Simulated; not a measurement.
# BiF5: relaxation and properties, part 2 of 3

Aim: for BiF5, find the equilibrium cell, see whether it has a gap, which orbitals make up the states near it and how charge is shared and locate the band edges and the effective masses.

DFT r2SCAN, scalar-relativistic, plane waves, PAW.

## Step 4: Relaxing cell and atoms

Contents of input.yaml:

```yaml
crystal:
  lattice:
    - [-3.2591690257, 3.2591690257, 2.1388561668]
    - [3.2591690257, -3.2591690257, 2.1388561668]
    - [3.2591690257, 3.2591690257, -2.1388561668]
  atoms:
    - { symbol: Bi, position: [0.0, 0.0, 0.0] }
    - { symbol: F, position: [0.903244808, 0.2859098607, 0.1891546687] }
    - { symbol: F, position: [0.7140901393, 0.903244808, 0.6173349473] }
    - { symbol: F, position: [0.096755192, 0.7140901393, 0.8108453313] }
    - { symbol: F, position: [0.2859098607, 0.096755192, 0.3826650527] }
    - { symbol: F, position: [0.5, 0.5, 0.0] }
basis:
  ecutwfc: 500
kpoints:
  mp_grid: { grid: [6, 6, 6] }
hamiltonian:
  xc: r2scan
scf:
  occupations: { method: gaussian, width: 0.02 }
output:
  forces: true
  stress: true
  eigenvalues: true
relax:
  adjacent_minimum: "off"
  f_tol: 0.005
  max_steps: 80
  cell: { stress_tol: 0.05 }
```

Log:

```text
Warning: RAYON_NUM_THREADS=1 ignored (pool sized by the plan → 1); use --threads N
Engine: dft, aarch64-unknown-linux-gnu
Pseudopotentials: kind: paw
Pseudopotential: Bi, paw, valence charge 15, recommended cutoff 500 eV (meta_gga), Bi.paw
Pseudopotential: F, paw, valence charge 7, recommended cutoff 500 eV (meta_gga), F.paw
Functional definition: r2SCAN
  parameter k0 = 0.174
  parameter k1 = 0.065
  parameter a1 = 4.9479
  exchange = r2scan_x(k0 = k0, k1 = k1, a1 = a1)
  correlation = r2scan_c
Crystal: 6 atoms, lattice volume = 90.877 Å³
Basis set: ecut = 500 eV, 2307 PW (Γ), exchange–correlation on 160×160×160 points (64 copies of the dense FFT grid, shifted against one another)
Bands: 31, of which v1, the nominal top of the filled ones, is band 25 counted from 1 (24 counted from 0)
Symmetry: 8 space group operations
Space group: I4/m (ITA 87), of the structure as read, at distance tolerance 4.5e-5 Å
k-points: 36 of 216
Non-local potential: Bi, projectors of the file, l = 0: 2, l = 1: 2, l = 2: 2, l = 3: 2
Non-local potential: F, projectors of the file, l = 0: 2, l = 1: 2, l = 2: 1
PAW form: soft (Blöchl's): semilocal exchange-correlation on the pseudo side does not see the compensation charge
PAW frozen core: Bi, regenerated for the run's functional (the file was generated under x = pbe(κ = 0.804, μ = 0.2195149727645171), c = pbe(β = 0.06672455060314922))
PAW frozen core: F, regenerated for the run's functional (the file was generated under x = pbe(κ = 0.804, μ = 0.2195149727645171), c = pbe(β = 0.06672455060314922))
PAW one-centre angular grid: Bi, 590 points (default); XC on 160 Gauss nodes
PAW one-centre angular grid: F, 302 points (default); XC on 160 Gauss nodes
Initial density: superposition of atomic densities (neutral atoms: chi_scale 0, normalization atom), corrected by the library's trained network
Initial wavefunctions: pseudopotential atomic-orbital guess
Functional: x = r2scan, c = r2scan; τ floored in thin density (d = 2e-4 eV/Å³)
SCF iter   1: F=—  HF=-16456.930952 eV  |F-HF|=—  |Δ(HF+E_count)|=         —  Δρ=9.55e-3  dr2=8.26e-2  dr2_τ=1.88e-1  ethr=1.77e-3  ⟨swp⟩=6.6  Hψ=5081  notcnv=0
preconditioner: auto → none  [insulator: Δε(μ)=2.939 eV  Ē_g=20.706 eV  σ=0.020 eV  W_gap=1.00  n_scr=16 (ndim 8)  ℏωp=27.5 eV  f_vac=0.191  D(μ)=0.00/eV (n_scr^D=0)  ε∞_Penn≈2.8]
SCF iter   2: F=—  HF=-16456.979150 eV  |F-HF|=—  |Δ(HF+E_count)|=   4.82e-2  Δρ=6.31e-3  dr2=1.29e-2  dr2_τ=3.12e-3  ethr=1.65e-4  ⟨swp⟩=3.0  Hψ=2538  notcnv=0  defer=62
SCF iter   3: F=—  HF=-16456.976939 eV  |F-HF|=—  |Δ(HF+E_count)|=   2.21e-3  Δρ=2.20e-3  dr2=2.06e-3  dr2_τ=3.41e-4  ethr=2.59e-5  ⟨swp⟩=2.2  Hψ=1794  notcnv=0  defer=62
SCF iter   4: F=—  HF=-16456.977204 eV  |F-HF|=—  |Δ(HF+E_count)|=   2.65e-4  Δρ=1.14e-3  dr2=7.51e-4  dr2_τ=7.14e-5  ethr=4.12e-6  ⟨swp⟩=2.0  Hψ=1646  notcnv=0  defer=62
SCF iter   5: F=—  HF=-16456.977040 eV  |F-HF|=—  |Δ(HF+E_count)|=   1.64e-4  Δρ=1.52e-4  dr2=5.89e-6  dr2_τ=2.23e-6  ethr=1.50e-6  ⟨swp⟩=2.0  Hψ=1956  notcnv=0  defer=62
SCF iter   6: F=—  HF=-16456.977044 eV  |F-HF|=—  |Δ(HF+E_count)|=   4.15e-6  Δρ=4.82e-5  dr2=5.07e-7  dr2_τ=1.18e-7  ethr=1.18e-8  ⟨swp⟩=2.6  Hψ=1754  notcnv=0  defer=62
SCF iter   7: F=-16456.977044 eV  HF=-16456.977044 eV  |F-HF|=7.15e-9  |Δ(HF+E_count)|=   4.10e-7  Δρ=4.88e-6  dr2=5.55e-9  dr2_τ=1.39e-9  ethr=2.00e-10  ⟨swp⟩=10.9  Hψ=5576  notcnv=0
SCF 1 converged in 7 iterations: F = -16456.977044 eV  dr2 = 5.55e-9
relax step   1: F+E_penalty+E_count = -16456.97704422 eV  Δ(F+E_penalty+E_count) = +0.000e0 eV  max|allowed force component| = 2.809e-2 eV/Å  Δτ_max = 0.0000 Å  P = -0.263 GPa  Ω = 90.877 Å³  (7 SCF iters, dr2 threshold 1.00e-7 eV, accepted)
Crystal: 6 atoms, lattice volume = 90.278 Å³
Basis set: ecut = 500 eV, 2291 PW (Γ), exchange–correlation on 160×160×160 points (64 copies of the dense FFT grid, shifted against one another)
Initial density: handed on by an earlier stage of this run
Initial wavefunctions: those handed on with the density
iter 1 solved again at ethr=9.21e-7 eV; its pass at ethr=3.10e-3 eV (dr2=4.61e-4 eV) is discarded
SCF iter   1: F=—  HF=-16456.973968 eV  |F-HF|=—  |Δ(HF+E_count)|=         —  Δρ=1.63e-3  dr2=3.70e-4  dr2_τ=8.68e-3  ethr=9.21e-7  ⟨swp⟩=2.2  Hψ=5616  notcnv=0
preconditioner: auto → none  [insulator: Δε(μ)=2.832 eV  Ē_g=20.642 eV  σ=0.020 eV  W_gap=1.00  n_scr=16 (ndim 8)  ℏωp=27.6 eV  f_vac=0.193  D(μ)=0.00/eV (n_scr^D=0)  ε∞_Penn≈2.8]
SCF iter   2: F=—  HF=-16456.977955 eV  |F-HF|=—  |Δ(HF+E_count)|=   3.99e-3  Δρ=8.32e-4  dr2=9.70e-5  dr2_τ=2.87e-5  ethr=7.41e-7  ⟨swp⟩=2.0  Hψ=2233  notcnv=0
SCF iter   3: F=—  HF=-16456.978017 eV  |F-HF|=—  |Δ(HF+E_count)|=   6.14e-5  Δρ=3.17e-4  dr2=2.25e-5  dr2_τ=5.69e-6  ethr=1.94e-7  ⟨swp⟩=2.1  Hψ=1616  notcnv=0
SCF iter   4: F=—  HF=-16456.978022 eV  |F-HF|=—  |Δ(HF+E_count)|=   4.78e-6  Δρ=8.24e-5  dr2=2.56e-6  dr2_τ=4.83e-7  ethr=4.50e-8  ⟨swp⟩=2.0  Hψ=1606  notcnv=0
SCF iter   5: F=—  HF=-16456.978022 eV  |F-HF|=—  |Δ(HF+E_count)|=   1.48e-7  Δρ=2.91e-5  dr2=3.93e-7  dr2_τ=4.74e-8  ethr=5.13e-9  ⟨swp⟩=2.0  Hψ=1894  notcnv=0
SCF iter   6: F=-16456.978022 eV  HF=-16456.978022 eV  |F-HF|=7.36e-8  |Δ(HF+E_count)|=   6.74e-9  Δρ=1.45e-5  dr2=1.02e-7  dr2_τ=1.21e-8  ethr=5.58e-10  ⟨swp⟩=5.3  Hψ=4791  notcnv=0
SCF 2 converged in 6 iterations: F = -16456.978022 eV  dr2 = 1.02e-7
relax step   2: F+E_penalty+E_count = -16456.97802170 eV  Δ(F+E_penalty+E_count) = -9.775e-4 eV  max|allowed force component| = 1.919e-3 eV/Å  Δτ_max = 0.0055 Å  P = -0.049 GPa  Ω = 90.278 Å³  energy of the carried Pulay correction = +4.897e-4 eV  (6 SCF iters, dr2 threshold 2.79e-7 eV, accepted)
Crystal: 6 atoms, lattice volume = 89.748 Å³
iter 1 solved again at ethr=9.26e-7 eV; its pass at ethr=3.10e-3 eV (dr2=4.63e-4 eV) is discarded
SCF iter   1: F=—  HF=-16456.974552 eV  |F-HF|=—  |Δ(HF+E_count)|=         —  Δρ=1.87e-3  dr2=3.99e-4  dr2_τ=1.05e-2  ethr=9.26e-7  ⟨swp⟩=2.4  Hψ=5620  notcnv=0
preconditioner: auto → none  [insulator: Δε(μ)=2.827 eV  Ē_g=20.658 eV  σ=0.020 eV  W_gap=1.00  n_scr=16 (ndim 8)  ℏωp=27.7 eV  f_vac=0.188  D(μ)=0.00/eV (n_scr^D=0)  ε∞_Penn≈2.8]
SCF iter   2: F=—  HF=-16456.978506 eV  |F-HF|=—  |Δ(HF+E_count)|=   3.95e-3  Δρ=9.41e-4  dr2=1.09e-4  dr2_τ=3.75e-5  ethr=7.98e-7  ⟨swp⟩=2.1  Hψ=2235  notcnv=0
SCF iter   3: F=—  HF=-16456.978588 eV  |F-HF|=—  |Δ(HF+E_count)|=   8.24e-5  Δρ=3.09e-4  dr2=3.83e-5  dr2_τ=5.89e-6  ethr=2.18e-7  ⟨swp⟩=2.1  Hψ=1651  notcnv=0
SCF iter   4: F=—  HF=-16456.978584 eV  |F-HF|=—  |Δ(HF+E_count)|=   4.38e-6  Δρ=7.95e-5  dr2=2.57e-6  dr2_τ=4.69e-7  ethr=7.66e-8  ⟨swp⟩=2.0  Hψ=1599  notcnv=0
SCF iter   5: F=—  HF=-16456.978587 eV  |F-HF|=—  |Δ(HF+E_count)|=   3.37e-6  Δρ=3.43e-5  dr2=4.59e-7  dr2_τ=6.17e-8  ethr=5.14e-9  ⟨swp⟩=2.0  Hψ=1701  notcnv=0
SCF iter   6: F=—  HF=-16456.978587 eV  |F-HF|=—  |Δ(HF+E_count)|=   4.09e-8  Δρ=1.80e-5  dr2=1.77e-7  dr2_τ=1.83e-8  ethr=9.18e-10  ⟨swp⟩=2.0  Hψ=1984  notcnv=0
SCF iter   7: F=-16456.978587 eV  HF=-16456.978587 eV  |F-HF|=1.29e-9  |Δ(HF+E_count)|=   3.82e-8  Δρ=2.14e-6  dr2=4.16e-9  dr2_τ=3.43e-10  ethr=2.66e-11  ⟨swp⟩=3.6  Hψ=4639  notcnv=0
SCF 3 converged in 7 iterations: F = -16456.978587 eV  dr2 = 4.16e-9
relax step   3: F+E_penalty+E_count = -16456.97858730 eV  Δ(F+E_penalty+E_count) = -5.656e-4 eV  max|allowed force component| = 2.613e-3 eV/Å  Δτ_max = 0.0062 Å  P = +0.019 GPa  Ω = 89.748 Å³  energy of the carried Pulay correction = +9.271e-4 eV  (7 SCF iters, dr2 threshold 1.33e-8 eV, accepted)
Initial wavefunctions: pseudopotential atomic-orbital guess (no wavefunctions were taken with the density)
iter 1 solved again at ethr=1.10e-7 eV; its pass at ethr=3.10e-3 eV (dr2=5.50e-5 eV) is discarded
SCF iter   1: F=—  HF=-16456.977583 eV  |F-HF|=—  |Δ(HF+E_count)|=         —  Δρ=6.01e-5  dr2=3.35e-7  dr2_τ=1.25e-6  ethr=1.10e-7  ⟨swp⟩=3.7  Hψ=8652  notcnv=0
preconditioner: auto → none  [insulator: Δε(μ)=2.833 eV  Ē_g=20.642 eV  σ=0.020 eV  W_gap=1.00  n_scr=16 (ndim 8)  ℏωp=27.7 eV  f_vac=0.189  D(μ)=0.00/eV (n_scr^D=0)  ε∞_Penn≈2.8]
SCF iter   2: F=—  HF=-16456.977581 eV  |F-HF|=—  |Δ(HF+E_count)|=   1.98e-6  Δρ=2.88e-5  dr2=9.37e-8  dr2_τ=1.43e-7  ethr=6.70e-10  ⟨swp⟩=2.0  Hψ=1912  notcnv=0
SCF iter   3: F=—  HF=-16456.977581 eV  |F-HF|=—  |Δ(HF+E_count)|=   1.93e-7  Δρ=1.12e-5  dr2=5.63e-8  dr2_τ=1.14e-8  ethr=1.87e-10  ⟨swp⟩=2.0  Hψ=1944  notcnv=0
SCF iter   4: F=—  HF=-16456.977581 eV  |F-HF|=—  |Δ(HF+E_count)|=   7.85e-9  Δρ=1.32e-6  dr2=5.29e-10  dr2_τ=3.79e-10  ethr=1.13e-10  ⟨swp⟩=2.0  Hψ=1608  notcnv=0
SCF iter   5: F=—  HF=-16456.977581 eV  |F-HF|=—  |Δ(HF+E_count)|=  4.00e-10  Δρ=6.76e-7  dr2=1.92e-10  dr2_τ=6.32e-11  ethr=1.06e-12  ⟨swp⟩=2.0  Hψ=1889  notcnv=0
SCF iter   6: F=-16456.977581 eV  HF=-16456.977581 eV  |F-HF|=1.46e-11  |Δ(HF+E_count)|=  5.46e-11  Δρ=1.95e-7  dr2=6.87e-12  dr2_τ=6.69e-12  ethr=1.00e-12  ⟨swp⟩=3.3  Hψ=4198  notcnv=0
SCF 4 converged in 6 iterations: F = -16456.977581 eV  dr2 = 6.87e-12
relax step   4: F+E_penalty+E_count = -16456.97758136 eV  Δ(F+E_penalty+E_count) = +1.006e-3 eV  max|allowed force component| = 2.810e-3 eV/Å  Δτ_max = 0.0000 Å  P = +0.029 GPa  Ω = 89.748 Å³  stress off target by 3.52e-2 GPa  SCF on the basis re-selected at this cell (its energy is not comparable with the rows above)  (6 SCF iters)
basis re-selected at this cell: Δ(F+E_penalty+E_count) = +1.006e-3 eV, ΔP = +0.010 GPa vs the last step (what re-selecting the basis moved, of the pressure what is left beyond the Pulay correction that the steps carried, after the strain that the cell walked since its last selection, with what the two solves' SCF thresholds leave and, on support functions, any second-order correction that the steps lacked; it is no measure of the basis error at this ecutwfc). This SCF's stress stands 3.52e-2 GPa from its target on what of the cell is left free (relax.cell.stress_tol is 5.00e-2 GPa) and its largest allowed force component is 2.81e-3 eV/Å (relax.f_tol is 5.00e-3 eV/Å): within both
SCF converged after 6 iterations
Free energy (F): -16456.977581 eV
Harris-Foulkes:  -16456.977581 eV  (|F-HF|=1.46e-11)
Internal energy: -16456.977581 eV  (E = F + TS)
E sigma→0 (E₀):  -16456.977581 eV
Fermi energy:    1.612707 eV
--- Per-component energies (eV) ---
  E_band       = -468.245986
  E_kinetic    = 1333.457066
  E_local      = -5003.318089  (includes V_loc(G=0)·N_el)
  E_nonlocal   = 939.809125
  E_hartree    = 1795.063625
  E_xc         = -526.879829
  E_vxc        = -723.282252  (∫ρ·V_xc dr)
  E_paw        = -11714.444902  (= ΣΔE_a)
  E_vpaw       = -657.878230  (= ΣTr[D̂ρ^β])
  E_aug_tail   = 0.005024  (compensation charges beyond the density's cutoff)
  E_vtau       = 52.834163  (kinetic-family band-sum trace: ∫τ·v_τ [+ j·A + Jᵃ·Aᵃ] dr)
  E_ewald      = -3281.388191
  E_core_change = 0.718590  (= ΣΔE_core)
  E_smearing   = -0.000000  (= −TS)
  E_closure    = -0.000000  (closes the sum)
  Σ components = -16456.977581   (vs F -16456.977581, Δ=0.00e0)
--- Forces (eV/Å), atoms counted from 1 ---
  atom   1  Bi    -0.00000000     0.00000000     0.00000000
  atom   2  F      0.00280959    -0.00116907     0.00000000
  atom   3  F     -0.00116907    -0.00280959    -0.00000000
  atom   4  F     -0.00280959     0.00116907     0.00000000
  atom   5  F      0.00116907     0.00280959    -0.00000000
  atom   6  F     -0.00000000     0.00000000     0.00000000
  max |Σ_I F_I| component: 4.34e-19 eV/Å
--- Stress (GPa, compression-positive) ---
        0.035173       0.000001       0.000000
       -0.000001       0.035173      -0.000000
        0.000000       0.000000       0.017426
  P = ⅓ Tr σ = 0.0293 GPa (0.293 kbar)
--- Band table (eV; the first three rows and the last of 36) ---
  k-point 0: bands = ["-23.1856", "-23.0288", "-22.2250", "-20.8933", "-20.8933", "-20.8822", "-20.8822", "-20.7498", "-19.0273", "-18.3387", "-6.5779", "-4.8400", "-3.0872", "-3.0872", "-1.3971", "-1.3971", "-1.2260", "-0.6622", "-0.6622", "-0.5528", "-0.3559", "-0.2044", "-0.1522", "-0.1221", "-0.1221", "3.0288", "11.6672", "12.1271", "12.3563", "12.3563", "16.3993"]
  k-point 1: bands = ["-23.1876", "-23.0278", "-22.1934", "-20.9293", "-20.8933", "-20.8928", "-20.8799", "-20.7485", "-19.0201", "-18.3369", "-6.5802", "-4.8519", "-3.1371", "-2.9777", "-1.5597", "-1.4115", "-1.0958", "-0.7615", "-0.6916", "-0.4362", "-0.3705", "-0.2858", "-0.2372", "-0.1203", "0.0187", "3.1872", "11.3630", "11.7115", "12.4045", "13.1069", "16.4300"]
  k-point 2: bands = ["-23.1920", "-23.0261", "-22.1211", "-21.0301", "-20.8934", "-20.8919", "-20.8753", "-20.7479", "-19.0060", "-18.3329", "-6.5805", "-4.8755", "-3.2378", "-2.7731", "-1.7281", "-1.4145", "-0.9723", "-0.8530", "-0.7418", "-0.5042", "-0.3766", "-0.3093", "-0.2867", "-0.0662", "0.1482", "3.4675", "10.7547", "11.8028", "12.5248", "13.6091", "16.4210"]
  k-point 35: bands = ["-23.2052", "-23.0391", "-21.9714", "-21.0107", "-21.0107", "-20.8916", "-20.8916", "-20.7471", "-18.9953", "-18.3836", "-6.7100", "-4.9433", "-2.7520", "-2.7520", "-1.6026", "-1.6026", "-1.1607", "-1.0453", "-0.5683", "-0.5683", "-0.3518", "-0.2844", "-0.1734", "-0.1734", "0.1581", "3.6667", "11.3633", "11.3633", "12.0128", "14.4873", "15.0645"]
--- Relaxed structure (3 steps of the walk, 3 accepted, 1 SCFs on fresh bases) ---
  F+E_penalty+E_count = -16456.97758136 eV   max|allowed force component| = 2.810e-3 eV/Å   (the final SCF, on the basis selected at the relaxed cell)
  cell:  # Å, volume = 89.7478 Å³
    - [-3.239677232032755, 3.239677232032755, 2.137766026695869]
    - [3.239677232032755, -3.239677232032755, 2.137766026695869]
    - [3.239677232032755, 3.239677232032755, -2.137766026695869]
  atoms:
    - { symbol: Bi, position: [-4.435495321807851e-20, 2.2177476609039254e-20, -2.2177476609039254e-20] }
    - { symbol: F, position: [0.9019477923988999, 0.28714322641451895, 0.18909101881341886] }
    - { symbol: F, position: [0.7128567735854812, 0.9019477923989001, 0.6148045659843812] }
    - { symbol: F, position: [0.09805220760110005, 0.712856773585481, 0.8109089811865811] }
    - { symbol: F, position: [0.2871432264145189, 0.0980522076011, 0.38519543401561884] }
    - { symbol: F, position: [0.5, 0.5, -2.2177476609039254e-20] }
```

It took 63 s on 1 thread of an Arm CPU, shared host; peak memory 0.69 GiB.

Relaxation path:

| step | E - E(step 1) (eV/cell) | largest force component (eV/Å) | pressure (GPa) | volume (Å³) |
| --- | --- | --- | --- | --- |
| 1 | 0.0000 | 0.0281 | -0.26 | 90.88 |
| 2 | -0.0010 | 0.0019 | -0.05 | 90.28 |
| 3 | -0.0015 | 0.0026 | 0.02 | 89.75 |
| 4 | -0.0005 | 0.0028 | 0.03 | 89.75 |

Step 1 is the start. Step 4 repeats the geometry before it on a plane-wave basis chosen anew for that cell, so its energy need not be comparable with the rows above.

Lengths and angles in the start's conventional setting:

|  | before | after | change |
| --- | --- | --- | --- |
| a (Å) | 6.518 | 6.479 | -0.6 % |
| b (Å) | 6.518 | 6.479 | -0.6 % |
| c (Å) | 4.278 | 4.276 | -0.1 % |
| volume (Å³/atom) | 15.15 | 14.96 | -1.2 % |
| shortest distance (Å) | 1.967 | 1.966 | -0.1 % |
| space group (0.01 Å) | I4/m | I4/m | same |

Forces and stress were held to the start's 8 operations: a distortion of lower symmetry was not tested.

(Part 2 of 3 ends here.)
